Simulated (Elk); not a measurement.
# MgTl with the speed of light scaled

```
Mg Tl
1.0
     3.62800    0.00000    0.00000
     0.00000    3.62800    0.00000
     0.00000    0.00000    3.62800
Mg Tl
1 1
Direct
  0.00000 0.00000 0.00000
  0.50000 0.50000 0.50000
```

The cell is entry 9008823 of the Crystallography Open Database, unrelaxed.

All numbers are PBE results (scalar-relativistic) from Elk 11.2.3 (with local patches), with a Γ-centred 9×9×9 k mesh, Fermi–Dirac smearing of 0.054 eV, R·Kmax = 7.5, lmax = 8, sphere radii Mg 2.42, Tl 3.08 bohr, no spin polarisation. Methods: all-electron APW+lo with Dirac cores.

Spin–orbit coupling is left out of the bands (the Dirac cores keep it), which matters for the heavy atoms. Elk's basis wasn't converged run by run.

The speed of light is multiplied by the factor in the first column at a fixed cell: 100 is the non-relativistic limit, and factors under 1 make relativity stronger than in nature. Core levels are depths below the Fermi level (valence top where gapped); d and s states are counted within 12 eV under the Fermi level.

| c/c0 | N(EF), interpolated DOS (states/eV/atom) | Tl 5s (eV) | Tl 4p splitting (eV) | filled s in the sphere (e) | sphere electrons − Z, Tl |
| --- | --- | --- | --- | --- | --- |
| 0.75 | 0.36 | 164.2 | 264.16 | 1.78 | -0.432 |
| 0.9 | 0.34 | 136.0 | 148.96 | 1.56 | -0.566 |
| 1 | 0.35 | 126.9 | 111.68 | ? | -0.628 |
| 100 | 0.39 | 99.7 | 0.01 | ? | -0.904 |

(1) Give the missing entry: row "1", column "filled s in the sphere (e)".

(2) Give the missing entry: row "100", column "filled s in the sphere (e)".

(3) One more run gave N(EF), interpolated DOS (states/eV/atom) = 0.38, Tl 5s (eV) = 114.0, Tl 4p splitting (eV) = 58.51, filled s in the sphere (e) = 1.31, sphere electrons − Z, Tl = -0.746. By which factor was the speed of light scaled?

(4) How does the Tl 4p splitting scale with c?

## Answers

(1) 1.48.

(2) 1.08.

(3) 1.3. The s level of the table deepens steadily as c falls, which places it among the rows.

(4) From c/c0 = 0.75 to 1 it falls from 264.16 to 111.68 eV, a power of c^-2.99. First-order theory gives c^−2; the excess comes from higher orders in (Z/c)², which pull the p1/2 state in.

Run times: 5 timed runs behind this (inputs of 2 atoms) took 21 to 23 s of wall time each (median 22 s), on one thread of Arm Neoverse V1. Launch command: `OMP_NUM_THREADS=1 elk`. The hosts were shared with other jobs.
